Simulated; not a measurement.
Crystal: LaS.

```
La S
1.0
     0.00000    2.92700    2.92700
     2.92700    0.00000    2.92700
     2.92700    2.92700    0.00000
La S
1 1
Direct
  0.00000 0.00000 0.00000
  0.50000 0.50000 0.50000
```

Base run:

| Property | Result |
| --- | --- |
| Program | unnamed code |
| Functional | revPBE |
| Potentials or basis | built-in PAW |
| Cutoff | 420 eV (not typed: the program's choice for these potentials) |
| k mesh | 8 × 8 × 8 |
| Occupations | fermi-dirac, width 0.05 eV |
| Spin | no spin polarisation |

Its results: band gap on the k mesh none (metal or under the smearing width); pressure 2.6 GPa.

The run is repeated on the same cell with these changes: functional from revPBE to RPBE. What comes out?

Band gap on the k mesh none (metal or under the smearing width); pressure 3.2 GPa.

Caveats: spin-orbit coupling is left out, which moves the levels of the heavy elements; the PAW data sets come from PBE, with cores solved anew for the run's functional, which leaves a small shift of forces and pressure.

Wall-clock times with 2 atoms in the input: revPBE band structure, 1.8 s; RPBE band structure, 1.9 s. They ran on 2 threads of Arm Neoverse V1. Each time covers all that its run computed. The hosts were shared with other jobs. The program was a development build.
